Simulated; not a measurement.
Random displacements in GaN

All numbers below come from DFT r2SCAN, scalar-relativistic, plane waves, PAW. Settings: plane waves to 500 eV, k-mesh 12×12×6 (Γ-centred), Gaussian smearing 0.05 eV. No spin polarisation. Energies are free energies at this smearing, counted from the undisturbed cell; pressure is positive in compression.

Reference structure (as given, not relaxed at this level):

```
CELL_PARAMETERS angstrom
3.18000 0.00000 0.00000
-1.59000 2.75396 0.00000
0.00000 0.00000 5.16600
ATOMIC_POSITIONS crystal
Ga 0.33333 0.66667 0.00000
Ga 0.66667 0.33333 0.50000
N 0.33333 0.66667 0.37500
N 0.66667 0.33333 0.87500
```

The atoms are displaced (Å, in the unstrained cell):

| atom | ux | uy | uz |
| --- | --- | --- | --- |
| Ga1 | -0.024 | 0.004 | -0.026 |
| Ga2 | -0.007 | -0.001 | -0.003 |
| N3 | 0.045 | 0.028 | 0.006 |
| N4 | -0.014 | -0.030 | 0.023 |

Strain (Voigt, engineering shear): (-0.0222, 0.0273, 0.0437, 0.0380, 0.0187, 0.0593).

**Question.** What are the energy change, the stress and the forces?

**Answer.** ΔE = 74.3 meV/atom; stress (xx, yy, zz, yz, xz, xy; compression positive) (5.10, -6.78, -15.39, -4.38, -0.63, -10.38) GPa; gap on the mesh 1.75 eV.
| atom | Fx (eV/Å) | Fy | Fz |
| --- | --- | --- | --- |
| Ga1 | -0.36 | -0.13 | 0.74 |
| Ga2 | 1.05 | -0.36 | 0.25 |
| N3 | -1.26 | 0.31 | -0.37 |
| N4 | 0.57 | 0.18 | -0.62 |

Cost: 1 run of about 1.3 core-minutes, on Arm Neoverse V2 (shared hosts).